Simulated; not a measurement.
**Li3Hg: stiffness from a series of strains**

```
CELL_PARAMETERS angstrom
0.00000 3.28050 3.28050
3.28050 0.00000 3.28050
3.28050 3.28050 0.00000
ATOMIC_POSITIONS crystal
Li 0.25000 0.25000 0.25000
Li 0.75000 0.75000 0.75000
Li 0.50000 0.50000 0.50000
Hg 0.00000 0.00000 0.00000
```

Atom numbers follow the list: Li1, Li2, Li3, Hg4.

Conventional cell: a = 6.561 Å, b = 6.561 Å, c = 6.561 Å, α = 90.00°, β = 90.00°, γ = 90.00°. Li (atom 1) has 4 Li at 2.84 Å and 4 Hg at 2.84 Å as nearest neighbours. Around Li (atom 3) lie 8 Li at 2.84 Å. Around Hg (atom 4) lie 8 Li at 2.84 Å.

The cell comes from COD entry 1539517, which wasn't checked; take it as a given geometry. It is an old determination, and later ones may differ.

No spin–orbit coupling, which matters for the heavy atoms here.

Method: DFT, LDA, all-electron LAPW, scalar-relativistic.

Numerical set-up: a Γ-centred 10×10×10 k mesh, Fermi–Dirac smearing of 0.08 eV, basis error target 0.5 meV/atom, no spin polarisation.

The strain is applied along the Cartesian axes of the cell as listed (γ is the engineering shear, twice εxy = εyz = εzx). Fractional coordinates are held (clamped ions).

σ is the change of stress from the unstrained cell, whose pressure is -2.92 GPa (positive in compression); in σ tension is positive, so slopes are stress–strain coefficients at that pressure. In a metal the k mesh adds noise.

Only quantities that a quadratic follows smoothly over the whole series are listed; rougher ones are left out.

| γ | σxy (GPa) |
| --- | --- |
| -0.0200 | -0.42 |
| 0.0000 | 0.00 |
| 0.0100 | 0.19 |
| 0.0200 | 0.37 |

Fit the series and read off the stiffness at zero strain.

Least-squares fits y = p0 + p1 x + p2 x² to the rows give σxy (GPa): p1 = 19.7, p2 = -61. So C44 (clamped ions) = 20 GPa.

One run, at γ = -0.0100, is withheld. Predict its row.

The fits give -0.20; the run gave -0.20.

Cost: 5 timed runs behind this (inputs of 4 atoms) took 13 to 40 s of wall time each (median 39 s), on one thread of Arm Neoverse V2 or Intel Xeon 6975P-C (Granite Rapids). Launch command: `dft run input.yaml --threads 1 --pin off --max-ram 4096MiB --backend cpu --events-out ev --progress --plain --runs-dir out`. The hosts were shared, so the times are rough. The program was a development build.
